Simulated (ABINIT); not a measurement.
Crystal: CuO (Tenorite).

```
Cu O
1.0
     2.34185   -1.71130    0.00000
     2.34185    1.71130    0.00000
    -0.85003    0.00000    5.05787
Cu O
2 2
Direct
  0.50000 0.00000 0.50000
  0.00000 0.50000 0.00000
  0.41840 0.58160 0.75000
  0.58160 0.41840 0.25000
```

Base run:

- Program: ABINIT 10.8.3 (patched build)
- Functional: PBE
- Potentials or basis: SG15 NC PBE v1.2
- Cutoff: 1088 eV
- k mesh: 8 × 8 × 4
- Occupations: fermi-dirac, width 0.05 eV
- Spin: no spin polarisation

Its results: band gap on the k mesh none (metal or under the smearing width); pressure 5.3 GPa; largest force 0.261 eV/Å.

**Question.** The run is repeated on the same cell with these changes: potentials or basis from SG15 NC PBE v1.2 to PseudoDojo NC SR PBE v0.5 standard; cutoff from 1088 eV to 1143 eV. What comes out?

**Answer.** Band gap on the k mesh none (metal or under the smearing width); pressure 4.4 GPa; largest force 0.287 eV/Å.

Caveats: the run has no spin polarisation; semilocal functionals often make such compounds metallic where correlation or magnetic order opens a gap, which also shifts bond lengths.

Not every run made on this cell is shown here.

Of two timed runs behind this (PBE single point; inputs of 4 atoms), the shorter took 61 s of wall time and the longer 81 s, on 4 MPI ranks of AMD EPYC 7R43 (Zen 3) or Arm Neoverse V2. Launch command: `mpirun --bind-to none -np 4 abinit run.abi > log 2>&1`. The hosts were shared with other jobs.
